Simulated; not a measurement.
Relaxed structure of CH2F2 on the (100) surface of GaN, one molecule per 33.3 Å² (the molecule's atoms stand last):

```xyz
29
Lattice="6.3931 0.0000 0.0000 0.0000 5.2086 0.0000 0.0000 0.0000 26.2711" Properties=species:S:1:pos:R:3 pbc="T T T"
Ga    3.1966    0.0042    8.0000
Ga    0.0000    0.0042    8.0000
N     3.1966    3.2511    8.0000
N     0.0000    3.2511    8.0000
Ga    4.7948    2.6085    8.9228
Ga    1.5983    2.6085    8.9228
N     4.7948    0.6468    8.9228
N     1.5983    0.6468    8.9228
Ga    4.7948    0.0042   10.7683
Ga    1.5983    0.0042   10.7683
N     4.7948    3.2511   10.7683
N     1.5983    3.2511   10.7683
Ga    0.0001    2.5985   11.6473
Ga    3.1967    2.6035   11.6393
N     0.0000    0.6397   11.6743
N     3.1965    0.6467   11.6542
Ga    0.0001    0.0184   13.6326
Ga    3.1966    0.0252   13.5743
N     0.0006    3.2682   13.5702
N     3.1974    3.2725   13.5471
Ga    1.6036    2.4485   14.2058
Ga    4.7911    2.4490   14.2085
N     1.6104    0.6310   14.4454
N     4.7830    0.6306   14.4450
F     4.3591    3.2662   16.6541
C     3.2545    4.0659   16.9133
F     2.1308    3.2878   16.6924
H     3.2547    4.9157   16.2194
H     3.2772    4.3315   17.9784
```

Theory: DFT PBE+D3(BJ), scalar-relativistic, plane waves, PAW. Settings: cutoff 420 eV, Γ-centred mesh 3×3×1 on the computed 29-atom cell, Gaussian smearing of 0.05 eV; no spin polarisation. The cell repeats along c with a dipole correction in the vacuum.

The slab and the molecular layer are also computed alone at these places.

(1) How does the adsorption energy per molecule split into interaction and deformation?

(2) How much charge moves across the plane at z = 15.33 Å, midway between slab and molecule?

Results:

(1) E_ads = -0.515 eV: interaction of the rigid parts -0.507 eV, deformation of the slab +0.019 eV, deformation of the molecule with its lateral interactions -0.027 eV.

(2) About 0.04 electrons a cell move down to the slab; half the integral of |Δρ| is 0.18 e.

Wall time of the runs, where recorded: PBE+D3(BJ) cell relaxation (4 atoms), 4.7 s on 8 threads; PBE+D3(BJ) single point (3 runs, 5 to 29 atoms), 3.5 to 43 s each on 4 threads; PBE+D3(BJ) relaxation (5 runs, 5 to 29 atoms), 15 s to 34 min each on 4 threads. They ran on various Arm Neoverse and Intel Xeon processors. Launch command of the longest: `dft run input.yaml --threads 4 --pin off --max-ram 10240MiB --backend cpu --events-out ev --progress --plain --runs-dir out`. This isn't a like-for-like benchmark. The hosts were shared, so the times are rough. The program was a development build.
